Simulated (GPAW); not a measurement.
# TaN (P-6m2) in GPAW: equation of state with r2SCAN

Aim: the equation of state of TaN with r2SCAN.

Program: GPAW 26.7.0. These are calculated values, not measurements. Logs are shortened: lines on timing, memory, paths and dates and some standing lists are left out, and cuts for length are marked. The log counts tension as positive stress, the text compression.

## 1. The structure

The structure is hexagonal, space group P-6m2 (No. 187). The conventional cell has a = 2.938 Å, b = 2.938 Å, c = 2.883 Å, α = 90.00°, β = 90.00°, γ = 120.00°. Ta (site symmetry -6m2) has 6 N at 2.23 Å as nearest neighbours. Around N (site symmetry -6m2) lie 6 Ta at 2.23 Å.

## 2. Equation of state, r2SCAN

Input file run.py:

```python
from ase import Atoms
from ase.eos import EquationOfState
from ase.io import Trajectory
from ase.units import GPa
from gpaw import GPAW, PW

atoms = Atoms(['Ta', 'N'],
              cell=[[2.938, 0.0, 0.0],
                    [-1.469, 2.5443826363, 0.0],
                    [0.0, 0.0, 2.883]],
              scaled_positions=[[0.0, 0.0, 0.5],
                                [0.6666666667, 0.3333333333, 0.0]],
              pbc=True)

traj = Trajectory('eos.traj', 'w')
volumes, energies = [], []
for x in [0.94, 0.96, 0.98, 1.0, 1.02, 1.04, 1.06]:
    a = atoms.copy()
    a.set_cell(atoms.cell * x**(1 / 3), scale_atoms=True)
    calc = GPAW(mode=PW(800),
                xc='MGGA_X_R2SCAN+MGGA_C_R2SCAN',
                kpts={'size': (8, 8, 7), 'gamma': True},
                occupations={'name': 'fermi-dirac', 'width': 0.05},
                nbands=19,
                convergence={'density': 1e-05, 'energy': 1e-05},
                maxiter=150,
                txt=f'eos-{x:.2f}.txt')
    a.calc = calc
    energies.append(a.get_potential_energy(force_consistent=True))
    volumes.append(a.get_volume())
    p = -a.get_stress()[:3].mean() / GPa
    calc.write(f'eos-{x:.2f}.gpw')
    traj.write(a)
    print(f'{x:.2f} {volumes[-1]:10.4f} A^3 {energies[-1]:14.6f} eV {p:9.3f} GPa', flush=True)

v0, e0, B = EquationOfState(volumes, energies, eos='birchmurnaghan').fit()
print(f'V0 = {v0:.4f} A^3, E0 = {e0:.6f} eV, B0 = {B / GPa:.2f} GPa')
```

Potentials or basis: GPAW PAW data sets (gpaw-data 1.2.1), pw.

Run with:

```sh
> OMP_NUM_THREADS=1 python run.py
```

Log:

```text
__  _  _
 | _ |_)|_||  |
 |__||  | ||/\| - 26.7.0

Input parameters:
  mode=PW(ecut=800.0),
  convergence={'density': 1e-05, 'energy': 1e-05},
  kpts=MonkhorstPack(size=(8, 8, 7), gamma=True),
  maxiter=150,
  nbands=19,
  occupations=Occupations(name='fermi-dirac', width=0.05),
  xc=XC(name='MGGA_X_R2SCAN+MGGA_C_R2SCAN')

Diagonalizing LCAO Hamiltonian
Converting LCAO to pw mode

       Ta

           N

Atoms  # Å, Bohr magnetons
|   | symbol |        x |        y |        z |    initial magnetic moments |
|---|--------|----------|----------|----------|-----------------------------|
| 0 |     Ta | 0.000000 | 0.000000 | 1.412073 | ( 0.0000,  0.0000,  0.0000) |
| 1 |      N | 1.439012 | 0.830814 | 0.000000 | ( 0.0000,  0.0000,  0.0000) |

Unit cell  # Å
| periodic |         x |        y |        z |  lengths |     angles |
|----------|-----------|----------|----------|----------|------------|
|      yes |  2.878024 | 0.000000 | 0.000000 | 2.878024 |  90.000000 |
|      yes | -1.439012 | 2.492442 | 0.000000 | 2.878024 |  90.000000 |
|      yes |  0.000000 | 0.000000 | 2.824147 | 2.824147 | 120.000000 |

Number of symmetries: 12
Symmetry operations  # r_c * U_cc + t_c -> r_c
|    | kind |            matrix            |
|----|------|------------------------------|
|  0 |  σ   |  1, 1, 0,  0,-1, 0,  0, 0, 1 |
|  1 |  C2  |  1, 1, 0,  0,-1, 0,  0, 0,-1 |
|  2 |  E   |  1, 0, 0,  0, 1, 0,  0, 0, 1 |
|  3 |  σ   |  1, 0, 0,  0, 1, 0,  0, 0,-1 |
|  4 |  C3  |  0, 1, 0, -1,-1, 0,  0, 0, 1 |
|  5 |  S3  |  0, 1, 0, -1,-1, 0,  0, 0,-1 |
|  6 |  σ   |  0,-1, 0, -1, 0, 0,  0, 0, 1 |
|  7 |  C2  |  0,-1, 0, -1, 0, 0,  0, 0,-1 |
|  8 |  σ   | -1, 0, 0,  1, 1, 0,  0, 0, 1 |
|  9 |  C2  | -1, 0, 0,  1, 1, 0,  0, 0,-1 |
| 10 |  C3  | -1,-1, 0,  1, 0, 0,  0, 0, 1 |
| 11 |  S3  | -1,-1, 0,  1, 0, 0,  0, 0,-1 |

BZ-sampling:
  Number of BZ points: 448
  Number of IBZ points: 40

  Monkhorst-Pack size: [8, 8, 7]
  Monkhorst-Pack shift: [0.0625, 0.0625, 0.0]

K-points  # in reciprocal-cell coordinates
|     |                                coordinates |     weight |
|-----|--------------------------------------------|------------|
|   0 | (  0.00000000,   0.00000000,   0.00000000) | 0.00223214 |
|   1 | (  0.00000000,   0.00000000,   0.14285714) | 0.00446429 |
|   2 | (  0.00000000,   0.00000000,   0.28571429) | 0.00446429 |
|   3 | (  0.00000000,   0.00000000,   0.42857143) | 0.00446429 |
|   4 | (  0.12500000,   0.00000000,   0.00000000) | 0.01339286 |
|   5 | (  0.12500000,   0.00000000,   0.14285714) | 0.02678571 |
|   6 | (  0.12500000,   0.00000000,   0.28571429) | 0.02678571 |
|   7 | (  0.12500000,   0.00000000,   0.42857143) | 0.02678571 |
|   8 | (  0.25000000,  -0.12500000,   0.00000000) | 0.01339286 |
|   9 | (  0.25000000,  -0.12500000,   0.14285714) | 0.02678571 |
| ... |                                            |            |
|  39 | (  0.50000000,   0.50000000,   0.42857143) | 0.01339286 |

Plane wave coefficients: 1059
Cutoff: 800.0 eV

Spin-components: 1 (collinear spins)
Bands:           19
Projectors:      11
Spin-degeneracy: 2
Datatype:        complex128

Parallelization:
  kpt:    1
  domain: 1
  band:   1

Density:
  Valence electrons: 18.0
  Components: 1
  Grid points: [20 20 20]
  Charge: 0.0  # |e|

Potential:
  Grid points: [20 20 20]

species:
  Ta:
    name:    Tantalum
    Z:       73.0
    valence: 13
    core:    60
    charge:  0.0  # [|e|]
    compensation charges:
      type: gauss
      rc: 0.42  # [Å]
      lmax: 2
    cutoffs:
      filter: 2.36  # [Å]
      core: 3.45  # [Å]
    projectors
    | kind |    occ | energy [eV] | rcut [Å] |
    |------|--------|-------------|----------|
    |   5s |  2.000 |     -72.790 |    1.365 |
    |   6s |  2.000 |      -5.429 |    1.365 |
    |   5p |  6.000 |     -39.427 |    1.349 |
    |   6p |  0.000 |      -1.396 |    1.349 |
    |   5d |  3.000 |      -3.603 |    1.307 |
    |    d |        |      23.609 |    1.307 |

    Using partial waves for Ta as LCAO basis

  N:
    name:    Nitrogen
    Z:       7.0
    valence: 5
    core:    2
    charge:  0.0  # [|e|]
    compensation charges:
      type: gauss
      rc: 0.18  # [Å]
      lmax: 2
    cutoffs:
      filter: 1.11  # [Å]
      core: 0.96  # [Å]
    projectors
    | kind |    occ | energy [eV] | rcut [Å] |
    |------|--------|-------------|----------|
    |   2s |  2.000 |     -18.583 |    0.603 |
    |   2p |  3.000 |      -7.089 |    0.529 |
    |    s |        |       8.629 |    0.603 |
    |    p |        |      20.123 |    0.529 |
    |    d |        |       0.000 |    0.577 |

    Using partial waves for N as LCAO basis

Reference energy: -425654.162905  # eV

eigensolver:
  PPCG
  Converge bands: occupied
  niter=2

density mixing:
  MSR1-Mixer
  Pratt-step length: 0.05
  Maximum mixing coefficient: 0.75
  Old densities: 10
  SVD Regularization: 0.005
  Good broyden scale: 1.0
  Trust region scale: 1.0
  Backstep threshold: 4.0
  History deletion threshold: 6.0
  Fourier metric: weight=20.0, sigma=0.015

occupation numbers:
  Fermi-Dirac:
    width: 0.0500  # eV

poisson solver:
  ecut: 6400.0  # eV

xc functional:
  name: MGGA_X_R2SCAN+MGGA_C_R2SCAN with 2 nearest neighbor stencil

convergence criteria:
- Maximum integral of absolute [dens]ity change: 1e-05 electrons / valence electron
- Maximum [total energy] change in last 3 cyles: 1e-05 eV / valence electron
- Maximum integral of absolute [eigenst]ate change: 4e-08 eV^2 / valence electron
maximum number of iterations: 150

SCF iterations
|iter     | |      energy | eigst |  dens |
|---------|-|-------------|-------|-------|
|iter:   1| |  -39.795006 | +0.04 |       |
|iter:   2| |  -35.519393 | -1.57 | -0.97 |
|iter:   3| |  -34.842294 | -1.55 | -1.03 |
|iter:   4| |  -34.912506 | -2.64 | -1.62 |
|iter:   5| |  -34.936161 | -2.97 | -1.87 |
|iter:   6| |  -34.936616 | -4.48 | -2.64 |
|iter:   7| |  -34.936627 | -5.83 | -3.41 |
|iter:   8| |  -34.936629c| -7.09 | -4.06 |
|iter:   9| |  -34.936630c| -7.65c| -4.85 |
|iter:  10| |  -34.936630c| -8.13c| -5.40c|

Converged in 10 steps
Energy contributions relative to reference atoms: (reference = -425654.162905)

Energy contributions:
  Kinetic:          42.756638
  Coulomb:         -40.935800
  Zero:             -0.118609
  External:          0.000000
  Xc:              -36.638650
  Entropy:          -0.000417
  Spinorbit:         0.000000
  ----------------------------
  Free energy:     -34.936838
  Extrapolated:    -34.936630

dipole moment: (-4.592243, -9.218684, -7.009849)  # |e|*Ang

Fermi level: 15.264
Eigenvalues  # (at kpt = [0.000, 0.000, 0.000])
| band index |      eig [eV] | occ [0-2] |
|------------|---------------|-----------|
|          0 |       -54.983 |     2.000 |
|          1 |       -20.811 |     2.000 |
|          2 |       -20.513 |     2.000 |
|          3 |       -20.513 |     2.000 |
|          4 |        -4.053 |     2.000 |
|          5 |        10.064 |     2.000 |
[... 9 lines left out ...]
|         15 |        32.996 |     0.000 |
|         16 |        32.996 |     0.000 |
|        ... |               |           |
|         18 |        40.306 |     0.000 |

No gap
No difference between direct/indirect transitions

Stress tensor  # eV/Ang^3
|         x |         y |         z |
|-----------|-----------|-----------|
| -0.150465 |  0.000000 |  0.000000 |
|  0.000000 | -0.150465 |  0.000000 |
|  0.000000 |  0.000000 | -0.167619 |

# Writing to eos-0.94.gpw (mode='')
```

stdout:

```text
0.94    20.2585 A^3     -34.936838 eV    25.023 GPa
0.96    20.6895 A^3     -34.993282 eV    15.821 GPa
0.98    21.1205 A^3     -35.025981 eV     7.530 GPa
1.00    21.5516 A^3     -35.037611 eV     0.067 GPa
1.02    21.9826 A^3     -35.030173 eV    -6.659 GPa
1.04    22.4136 A^3     -35.005442 eV   -12.727 GPa
1.06    22.8447 A^3     -34.965194 eV   -18.197 GPa
V0 = 21.5907 A^3, E0 = -35.037714 eV, B0 = 351.97 GPa
```

eos-0.98.txt:

```text
SCF iterations
|iter     | |      energy | eigst |  dens |
|---------|-|-------------|-------|-------|
|iter:   1| |  -39.917191 | +0.01 |       |
|iter:   2| |  -35.609643 | -1.57 | -0.97 |
|iter:   3| |  -34.934758 | -1.54 | -1.03 |
|iter:   4| |  -35.002198 | -2.60 | -1.60 |
|iter:   5| |  -35.025129 | -2.94 | -1.85 |
[... 42 lines left out ...]
|         15 |        31.877 |     0.000 |
|         16 |        31.877 |     0.000 |
|        ... |               |           |
|         18 |        39.151 |     0.000 |

No gap
No difference between direct/indirect transitions

Stress tensor  # eV/Ang^3
|         x |         y |         z |
|-----------|-----------|-----------|
| -0.045183 | -0.000000 |  0.000000 |
| -0.000000 | -0.045183 |  0.000000 |
|  0.000000 |  0.000000 | -0.050623 |

# Writing to eos-0.98.gpw (mode='')
```

Run time: 3.2 min. Hardware: 1 thread of Arm Neoverse V2, shared host; peak memory 0.84 GiB.

What came out:

```
Equilibrium volume                        : 10.80 Å³/atom (rough: see the caveat)
Bulk modulus at fixed shape and positions : 352 GPa (rough)
```

Energy against volume, from the lowest point:
| volume (Å³/atom) | energy (meV/atom) |
| --- | --- |
| 10.129 | 50.39 |
| 10.345 | 22.16 |
| 10.560 | 5.82 |
| 10.776 | 0.00 |
| 10.991 | 3.72 |
| 11.207 | 16.08 |
| 11.422 | 36.21 |

Caveat: the cell was scaled at fixed shape and fractional positions, which overstates the stiffness of a crystal with free parameters, most of all of layers and chains; the PAW data sets were made with another functional, which shifts forces and pressure a little. Spin-orbit coupling is left out, which matters for the levels of Ta.
